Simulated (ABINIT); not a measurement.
# TaN (Fm-3m) in ABINIT: a series of runs

The runs below take TaN through band structure, equation of state, with PW91, BLYP, PBEsol, LDA-PZ.

Everything below comes from runs of ABINIT 10.8.3 (patched build). Logs are shortened: lines on timing, memory, paths and dates and some standing lists are left out, and cuts for length are marked. The log counts tension as positive stress, the text compression.

**1. Starting point**

It takes space group Fm-3m (No. 225, cubic). The conventional cell has a = 4.423 Å, b = 4.423 Å, c = 4.423 Å, α = 90.00°, β = 90.00°, γ = 90.00°. Around Ta (site symmetry m-3m) lie 6 N at 2.21 Å. N (site symmetry m-3m) has 6 Ta at 2.21 Å as nearest neighbours.

The cell comes from a database or a generator and needn't be the stable form of this composition.

**2. Band structure, PW91**

The input, run.abi:

```
# Datasets: ground state, then fixed potential
ndtset 2

# Pseudopotentials
pp_dirpath "./"
pseudos "Ta.GGA_PBE-JTH.xml, N.GGA_PBE-JTH.xml"

# Structure
acell 3*1.0 Angstrom
rprim
     0.0000000000     2.2113230000     2.2113230000
     2.2113230000     0.0000000000     2.2113230000
     2.2113230000     2.2113230000     0.0000000000
ntypat 2
znucl 73 7
natom 2
typat 1 2
xred
     0.5000000000     0.5000000000     0.5000000000
     0.0000000000     0.0000000000     0.0000000000

# Plane-wave basis
ecut 26.0
pawecutdg 48.0

# Exchange and correlation
ixc -109134

# Bands and occupations
occopt 3
tsmear 0.00183747

# SCF cycle
nstep 100

# Output
iomode 3
prtwf 0
prteig 0
prtebands 0
enunit 1
prtden1 1

# Dataset 1
kptopt1 1
ngkpt1 10 10 10
nshiftk1 1
shiftk1 0.0 0.0 0.0
nband1 13
tolvrs1 1.0e-9

# Dataset 2: bands along G-X-W-K-G-L-U-W-L-K
iscf2 -2
getden2 1
nband2 19
nbdbuf2 4
tolwfr2 1.0e-11
kptopt2 -9
ndivsm2 6
prteig2 1
prtvol2 -3
kptbounds2
     0.0000000000     0.0000000000     0.0000000000
     0.5000000000     0.0000000000     0.5000000000
     0.5000000000     0.2500000000     0.7500000000
     0.3750000000     0.3750000000     0.7500000000
     0.0000000000     0.0000000000     0.0000000000
     0.5000000000     0.5000000000     0.5000000000
     0.6250000000     0.2500000000     0.6250000000
     0.5000000000     0.2500000000     0.7500000000
     0.5000000000     0.5000000000     0.5000000000
     0.3750000000     0.3750000000     0.7500000000
```

Potentials or basis: JTH PAW PBE v2.0.

Run with:

```
$ abinit run.abi > log 2>&1
```

run.abo:

```text
.Version 10.8.3 of ABINIT
 DATASET    1 : space group Fm -3 m (#225); Bravais cF (face-center cubic)
================================================================================
 Values of the parameters that define the memory need for DATASET  1.
     intxc =       0    ionmov =       0      iscf =      17    lmnmax =      18
     lnmax =       6     mgfft =      30  mpssoang =       3    mqgrid =    3001
     natom =       2  nloc_mem =       2    nspden =       1   nspinor =       1
    nsppol =       1      nsym =      48    n1xccc =       1    ntypat =       2
    occopt =       3   xclevel =       2
       mpw =         938          nfft =       27000          nkpt =          47
 PAW method is used; the additional fine FFT grid is defined by:
   mgfftf=        40    nfftf =     64000
================================================================================
================================================================================

 DATASET    2 : space group Fm -3 m (#225); Bravais cF (face-center cubic)
================================================================================
 Values of the parameters that define the memory need for DATASET  2.
     intxc =       0    ionmov =       0      iscf =      -2    lmnmax =      18
     lnmax =       6     mgfft =      30  mpssoang =       3    mqgrid =    3001
     natom =       2  nloc_mem =       2    nspden =       1   nspinor =       1
    nsppol =       1      nsym =      48    n1xccc =       1    ntypat =       2
    occopt =       3   xclevel =       2
       mpw =         942          nfft =       27000          nkpt =         103
 PAW method is used; the additional fine FFT grid is defined by:
   mgfftf=        40    nfftf =     64000
================================================================================
================================================================================

--------------------------------------------------------------------------------
------------- Echo of variables that govern the present computation ------------
--------------------------------------------------------------------------------
 -outvars: echo values of preprocessed input variables --------
            acell      1.8897261259E+00  1.8897261259E+00  1.8897261259E+00 Bohr
              amu      1.80947900E+02  1.40067400E+01
             ecut      2.60000000E+01 Hartree
           enunit           1
           getden1          0
           getden2          1
             iscf1         17
             iscf2         -2
              ixc     -109134
           jdtset        1    2
           kptopt1          1
           kptopt2         -9
         kptrlatt       10    0    0      0   10    0      0    0   10
          kptrlen1     5.90970835E+01
          kptrlen2     3.00000000E+01
            natom           2
            nband1         13
            nband2         19
           nbdbuf1          0
           nbdbuf2          4
           ndtset           2
           ndivsm1          0
           ndivsm2          6
            ngfft          30      30      30
          ngfftdg          40      40      40
             nkpt1         47
             nkpt2        103
            nstep         100
             nsym          48
           ntypat           2
           occopt           3
        pawecutdg      4.80000000E+01 Hartree
         pawxcdev           0
        prtebands           0
           prteig1          0
           prteig2          1
           prtvol1          0
           prtvol2         -3
            prtwf           0
            rprim      0.0000000000E+00  2.2113230000E+00  2.2113230000E+00
                       2.2113230000E+00  0.0000000000E+00  2.2113230000E+00
                       2.2113230000E+00  2.2113230000E+00  0.0000000000E+00
           shiftk1     0.00000000E+00  0.00000000E+00  0.00000000E+00
           shiftk2     5.00000000E-01  5.00000000E-01  5.00000000E-01
          spgroup         225
           tolvrs1     1.00000000E-09
           tolvrs2     0.00000000E+00
           tolwfr1     0.00000000E+00
           tolwfr2     1.00000000E-11
           tsmear      1.83747000E-03 Hartree
            typat      1  2
           useylm           1
           xangst      2.2113230000E+00  2.2113230000E+00  2.2113230000E+00
                       0.0000000000E+00  0.0000000000E+00  0.0000000000E+00
            xcart      4.1787948459E+00  4.1787948459E+00  4.1787948459E+00
                       0.0000000000E+00  0.0000000000E+00  0.0000000000E+00
             xred      5.0000000000E-01  5.0000000000E-01  5.0000000000E-01
                       0.0000000000E+00  0.0000000000E+00  0.0000000000E+00
            znucl       73.00000    7.00000

================================================================================

[... 227 lines left out ...]
 Real(R)+Recip(G) space primitive vectors, cartesian coordinates (Bohr,Bohr^-1):
 R(1)=  0.0000000  4.1787948  4.1787948  G(1)= -0.1196517  0.1196517  0.1196517
 R(2)=  4.1787948  0.0000000  4.1787948  G(2)=  0.1196517 -0.1196517  0.1196517
 R(3)=  4.1787948  4.1787948  0.0000000  G(3)=  0.1196517  0.1196517 -0.1196517
 Unit cell volume ucvol=  1.4594296E+02 bohr^3
 Angles (23,13,12)=  6.00000000E+01  6.00000000E+01  6.00000000E+01 degrees

 Coarse grid specifications (used for wave-functions):

 getcut: wavevector=  0.0000  0.0000  0.0000  ngfft=  30  30  30
         ecut(hartree)=     26.000   => boxcut(ratio)=   2.21404

 getcut : COMMENT -
  Note that boxcut > 2.2 ; recall that boxcut=Gcut(box)/Gcut(sphere) = 2
  is sufficient for exact treatment of convolution.
  Such a large boxcut is a waste : you could raise ecut
  e.g. ecut=   31.862819 Hartrees makes boxcut=2

 Fine grid specifications (used for densities):

 getcut: wavevector=  0.0000  0.0000  0.0000  ngfft=  40  40  40
         ecut(hartree)=     48.000   => boxcut(ratio)=   2.17024
--------------------------------------------------------------------------------

================================================================================
 Non-SCF case, kpt    1 (  0.00000  0.00000  0.00000), residuals and eigenvalues=
  5.09E-12  5.79E-12  5.66E-12  5.21E-12  7.95E-12  5.78E-12  9.27E-12  3.06E-12
  3.31E-12  8.39E-12  2.08E-12  3.90E-12  7.41E-12  8.86E-12  2.55E-12  3.63E-08
  2.07E-06  9.71E-06  1.55E-07
 -2.3369E+00 -1.0947E+00 -1.0947E+00 -1.0947E+00 -4.6347E-01  8.4189E-02
  8.4189E-02  8.4189E-02  1.4703E-01  1.4703E-01  1.4703E-01  2.2465E-01
  2.2465E-01  2.7488E-01  5.7134E-01  1.0972E+00  1.0972E+00  1.0972E+00
  1.1789E+00
 Non-SCF case, kpt    2 (  0.02941  0.00000  0.02941), residuals and eigenvalues=
  8.29E-12  6.68E-12  7.56E-12  5.30E-12  5.17E-12  7.24E-12  4.13E-12  3.64E-12
  4.74E-12  4.85E-12  5.67E-12  8.21E-12  8.76E-12  4.74E-12  1.63E-12  1.72E-07
[... 799 lines left out ...]
  5.82E-12  2.73E-12  6.32E-12  7.37E-12  3.13E-12  4.24E-12  1.72E-12  6.17E-12
  8.08E-12  9.96E-09  7.23E-08
 -2.3344E+00 -1.1151E+00 -1.1113E+00 -1.1016E+00 -3.9341E-01 -6.6470E-02
 -2.5514E-02 -7.8485E-03  1.5722E-01  3.0443E-01  3.0726E-01  3.8321E-01
  4.1729E-01  5.3419E-01  6.0215E-01  6.7882E-01  8.0170E-01  9.4553E-01
  9.7609E-01
 Non-SCF case, kpt  103 (  0.37500  0.37500  0.75000), residuals and eigenvalues=
  1.84E-12  2.44E-12  3.00E-12  8.87E-12  2.49E-12  3.75E-12  7.61E-12  2.24E-12
  3.37E-12  1.26E-12  9.61E-12  5.25E-12  5.44E-12  8.57E-12  4.56E-12  6.89E-12
  5.79E-10  6.49E-07  4.27E-06
 -2.3344E+00 -1.1154E+00 -1.1110E+00 -1.1021E+00 -3.9713E-01 -5.5670E-02
 -2.4536E-02 -9.3654E-04  1.4280E-01  3.1080E-01  3.1351E-01  3.8457E-01
  4.0223E-01  5.2293E-01  5.9846E-01  6.9370E-01  8.0859E-01  9.4141E-01
  9.7217E-01

--- !ResultsGS
iteration_state: {dtset: 2, }
comment   : Summary of ground state results
lattice_vectors:
- [  0.0000000,   4.1787948,   4.1787948, ]
- [  4.1787948,   0.0000000,   4.1787948, ]
- [  4.1787948,   4.1787948,   0.0000000, ]
lattice_lengths: [   5.90971,    5.90971,    5.90971, ]
lattice_angles: [ 60.000,  60.000,  60.000, ] # degrees, (23, 13, 12)
lattice_volume:   1.4594296E+02
convergence: {deltae:  0.000E+00, res2:  0.000E+00, residm:  9.998E-12, diffor:  0.000E+00, }
etotal    :  -6.91529405E+01
entropy   :   0.00000000E+00
fermie    :   2.23699274E-01
cartesian_stress_tensor: null
pressure_GPa: null
xred      :
- [  5.0000E-01,   5.0000E-01,   5.0000E-01, Ta]
- [  0.0000E+00,   0.0000E+00,   0.0000E+00,  N]
cartesian_forces: null
force_length_stats: {min: null, max: null, mean: null, }
...

 Integrated electronic density in atomic spheres:
 ------------------------------------------------
 Atom  Sphere_radius  Integrated_density
    1        2.41973         10.71104861
    2        1.20497          2.55151590

================================================================================

 ----iterations are completed or convergence reached----

 Mean square residual over all n,k,spin=   52.561E-13; max=  99.982E-13
 reduced coordinates (array xred) for    2 atoms
       0.500000000000      0.500000000000      0.500000000000
       0.000000000000      0.000000000000      0.000000000000

 cartesian coordinates (angstrom) at end:
    1      2.21132300000000     2.21132300000000     2.21132300000000
    2      0.00000000000000     0.00000000000000     0.00000000000000
 length scales=  1.889726125908  1.889726125908  1.889726125908 bohr
              =  1.000000000000  1.000000000000  1.000000000000 angstroms
 Eigenvalues (   eV  ) for nkpt= 103  k points:
 kpt#   1, nband= 19, wtk=  1.00000, kpt=  0.0000  0.0000  0.0000 (reduced coord)
 -63.58894  -29.78957  -29.78957  -29.78957  -12.61153    2.29090    2.29090    2.29090
   4.00085    4.00085    4.00085    6.11300    6.11300    7.47978   15.54697   29.85508
  29.85510   29.85526   32.07938
 kpt#   2, nband= 19, wtk=  1.00000, kpt=  0.0294  0.0000  0.0294 (reduced coord)
 -63.58836  -29.79644  -29.79185  -29.79185  -12.58469    2.05577    2.22155    2.22155
   3.95816    4.11352    4.11352    6.12714    6.31618    7.57705   15.63274   29.39691
  29.39691   29.87041   31.72045
 kpt#   3, nband= 19, wtk=  1.00000, kpt=  0.0588  0.0000  0.0588 (reduced coord)
 -63.58665  -29.81678  -29.79861  -29.79861  -12.50597    1.49212    2.05637    2.05637
   3.83452    4.40746    4.40746    6.16931    6.70929    7.94191   15.88518   28.49073
  28.49073   29.91617   30.76192
 kpt#   4, nband= 19, wtk=  1.00000, kpt=  0.0882  0.0000  0.0882 (reduced coord)
 -63.58385  -29.84947  -29.80960  -29.80960  -12.38050    0.80594    1.86162    1.86162
   3.64188    4.81291    4.81291    6.23869    7.01269    8.64383   16.29095   27.48890
  27.48890   29.46066   29.99292
 kpt#   5, nband= 19, wtk=  1.00000, kpt=  0.1176  0.0000  0.1176 (reduced coord)
[... 381 lines left out ...]
   5.14617    7.94439    8.08799   10.73183   12.08630   14.74121   15.85995   18.60835
  20.81331   26.87221   26.94633
 kpt# 101, nband= 19, wtk=  1.00000, kpt=  0.4000  0.4000  0.7000 (reduced coord)
 -63.52485  -30.37216  -30.20418  -29.96160  -10.58633   -2.14633   -0.74551   -0.40430
   4.70138    8.10412    8.21008   10.52765   11.73663   14.76199   16.15269   18.42660
  21.37528   26.20077   26.71535
 kpt# 102, nband= 19, wtk=  1.00000, kpt=  0.3875  0.3875  0.7250 (reduced coord)
 -63.52336  -30.34446  -30.23970  -29.97667  -10.70520   -1.80875   -0.69426   -0.21357
   4.27820    8.28406    8.36086   10.42780   11.35517   14.53604   16.38544   18.47172
  21.81545   25.72918   26.56083
 kpt# 103, nband= 19, wtk=  1.00000, kpt=  0.3750  0.3750  0.7500 (reduced coord)
 -63.52247  -30.35049  -30.23319  -29.98954  -10.80656   -1.51485   -0.66765   -0.02548
   3.88568    8.45720    8.53108   10.46473   10.94533   14.22957   16.28482   18.87640
  22.00289   25.61705   26.45412

== END DATASET(S) ==============================================================
================================================================================

 -outvars: echo values of variables after computation  --------
            acell      1.8897261259E+00  1.8897261259E+00  1.8897261259E+00 Bohr
           etotal1    -6.9152940501E+01
            fcart1    -0.0000000000E+00 -0.0000000000E+00 -0.0000000000E+00
                      -0.0000000000E+00 -0.0000000000E+00 -0.0000000000E+00
            rprim      0.0000000000E+00  2.2113230000E+00  2.2113230000E+00
                       2.2113230000E+00  0.0000000000E+00  2.2113230000E+00
                       2.2113230000E+00  2.2113230000E+00  0.0000000000E+00
           strten1     4.9892432179E-05  4.9892432179E-05  4.9892432179E-05
                       0.0000000000E+00  0.0000000000E+00  0.0000000000E+00
           xangst      2.2113230000E+00  2.2113230000E+00  2.2113230000E+00
                       0.0000000000E+00  0.0000000000E+00  0.0000000000E+00
             xred      5.0000000000E-01  5.0000000000E-01  5.0000000000E-01
                       0.0000000000E+00  0.0000000000E+00  0.0000000000E+00
 Calculation completed.
```

It took 81 s on 1 thread of Arm Neoverse V1, shared host; peak memory 0.13 GiB.

Results:

```
Free energy                                           : -1881.7474 eV
Pressure                                              : -1.5 GPa
Band gap on the k mesh                                : none (metal or under the smearing width)
Valence electrons inside the program's atomic spheres : Ta 10.71; N 2.55
```

Levels at the corners of the path, in eV from the Fermi level:
```tsv
point	band 7	band 8	band 9	band 10	band 11	band 12
Γ	-3.80	-3.80	-2.09	-2.09	-2.09	0.03
X	-5.35	-4.61	-4.61	2.02	3.39	3.39
W	-6.72	-6.72	-0.21	-0.21	3.40	3.88
K	-6.75	-6.11	-2.20	2.37	2.44	4.38
Γ	-3.80	-3.80	-2.09	-2.09	-2.09	0.03
L	-7.47	-7.47	1.80	1.80	1.90	3.81
U	-6.75	-6.11	-2.20	2.37	2.44	4.38
W	-6.72	-6.72	-0.21	-0.21	3.40	3.88
L	-7.47	-7.47	1.80	1.80	1.90	3.81
K	-6.75	-6.11	-2.20	2.37	2.44	4.38
```

Caveat: the PAW data sets were made with another functional, which shifts forces and pressure a little; spin-orbit coupling is left out, which moves the levels of the heavy elements.

**3. Band structure, BLYP, spin-orbit coupling, no magnetisation**

run.abi: that of step 2 with these lines changed.

```diff
@@ -8,7 +8,7 @@
 # Structure
-acell 3*1.0 Angstrom
+acell 3*1.0
 rprim
-     0.0000000000     2.2113230000     2.2113230000
-     2.2113230000     0.0000000000     2.2113230000
-     2.2113230000     2.2113230000     0.0000000000
+     0.0000000000     4.1787948431     4.1787948431
+     4.1787948431     0.0000000000     4.1787948431
+     4.1787948431     4.1787948431     0.0000000000
 ntypat 2
@@ -17,5 +17,5 @@
 typat 1 2
-xred
-     0.5000000000     0.5000000000     0.5000000000
-     0.0000000000     0.0000000000     0.0000000000
+xcart
+     2.2113230000     2.2113230000     2.2113230000
+     0.0000000000     0.0000000000     0.0000000000 Angstrom
 
@@ -26,3 +26,3 @@
 # Exchange and correlation
-ixc -109134
+ixc -106131
 
@@ -31,2 +31,7 @@
 tsmear 0.00183747
+
+# Spin
+nspinor 2
+nspden 1
+pawspnorb 1
 
@@ -40,3 +45,2 @@
 prtebands 0
-enunit 1
 prtden1 1
@@ -44,3 +48,3 @@
 # Dataset 1
-kptopt1 1
+kptopt1 4
 ngkpt1 10 10 10
@@ -48,3 +52,3 @@
 shiftk1 0.0 0.0 0.0
-nband1 13
+nband1 26
 tolvrs1 1.0e-9
@@ -54,4 +58,4 @@
 getden2 1
-nband2 19
-nbdbuf2 4
+nband2 38
+nbdbuf2 8
 tolwfr2 1.0e-11
```

Potentials or basis: JTH PAW PBE v2.0.

Run with:

```
$ abinit run.abi > log 2>&1
```

Run time: 6.7 min. Hardware: 1 thread of Arm Neoverse V1, shared host; peak memory 0.21 GiB.

The run converged. Its results:

* Free energy: -1877.9297 eV
* Pressure: 10.7 GPa
* Band gap on the k mesh: none (metal or under the smearing width)
* Valence electrons inside the program's atomic spheres: Ta 10.73; N 2.58

Levels at the corners of the path, in eV from the Fermi level:
```tsv
point	band 16	band 17	band 18	band 19	band 20	band 21
Γ	-3.73	-2.21	-2.21	-2.21	-2.21	-1.83
X	-4.68	-4.38	-4.38	1.94	1.94	2.96
W	-6.33	-0.28	-0.28	-0.13	-0.13	3.13
K	-6.03	-2.15	-2.15	2.13	2.13	2.49
Γ	-3.73	-2.21	-2.21	-2.21	-2.21	-1.83
L	-7.40	1.59	1.59	1.65	1.65	2.08
U	-6.03	-2.15	-2.15	2.13	2.13	2.49
W	-6.33	-0.28	-0.28	-0.13	-0.13	3.13
L	-7.40	1.59	1.59	1.65	1.65	2.08
K	-6.03	-2.15	-2.15	2.13	2.13	2.49
```

Caveat: the PAW data sets were made with another functional, which shifts forces and pressure a little.

**4. Band structure, PBEsol**

run.abi: that of step 3 with these lines changed.

```diff
@@ -17,5 +17,5 @@
 typat 1 2
-xcart
-     2.2113230000     2.2113230000     2.2113230000
-     0.0000000000     0.0000000000     0.0000000000 Angstrom
+xred
+     0.5000000000     0.5000000000     0.5000000000
+     0.0000000000     0.0000000000     0.0000000000
 
@@ -26,3 +26,3 @@
 # Exchange and correlation
-ixc -106131
+ixc -116133
 
@@ -30,8 +30,3 @@
 occopt 3
-tsmear 0.00183747
-
-# Spin
-nspinor 2
-nspden 1
-pawspnorb 1
+tsmear 0.05 eV
 
@@ -45,2 +40,3 @@
 prtebands 0
+enunit 1
 prtden1 1
@@ -48,3 +44,3 @@
 # Dataset 1
-kptopt1 4
+kptopt1 1
 ngkpt1 10 10 10
@@ -52,3 +48,3 @@
 shiftk1 0.0 0.0 0.0
-nband1 26
+nband1 13
 tolvrs1 1.0e-9
@@ -58,4 +54,4 @@
 getden2 1
-nband2 38
-nbdbuf2 8
+nband2 19
+nbdbuf2 4
 tolwfr2 1.0e-11
```

Run with:

```
$ abinit run.abi > log 2>&1
```

Run time: 80 s. Hardware: 1 thread of Arm Neoverse V1, shared host; peak memory 0.13 GiB.

The run converged. Its results:

```
Free energy                                           : -1880.2367 eV
Pressure                                              : -10.5 GPa
Band gap on the k mesh                                : none (metal or under the smearing width)
Valence electrons inside the program's atomic spheres : Ta 10.72; N 2.53
```

Levels at the corners of the path, in eV from the Fermi level:
```tsv
point	band 6	band 7	band 8	band 9	band 10	band 11	band 12	band 13
Γ	-3.76	-3.76	-3.76	-2.11	-2.11	-2.11	0.00	0.00
X	-6.62	-5.41	-4.59	-4.59	2.01	3.44	3.44	4.36
W	-7.38	-6.74	-6.74	-0.20	-0.20	3.45	3.91	4.34
K	-7.63	-6.77	-6.11	-2.22	2.40	2.47	4.40	4.88
Γ	-3.76	-3.76	-3.76	-2.11	-2.11	-2.11	0.00	0.00
L	-10.28	-7.48	-7.48	1.83	1.83	1.93	3.71	7.36
U	-7.63	-6.77	-6.11	-2.22	2.40	2.47	4.40	4.88
W	-7.38	-6.74	-6.74	-0.20	-0.20	3.45	3.91	4.34
L	-10.28	-7.48	-7.48	1.83	1.83	1.93	3.71	7.36
K	-7.63	-6.77	-6.11	-2.22	2.40	2.47	4.40	4.88
```

Caveat: the PAW data sets were made with another functional, which shifts forces and pressure a little; spin-orbit coupling is left out, which moves the levels of the heavy elements.

(Part 1 of 2 ends here.)
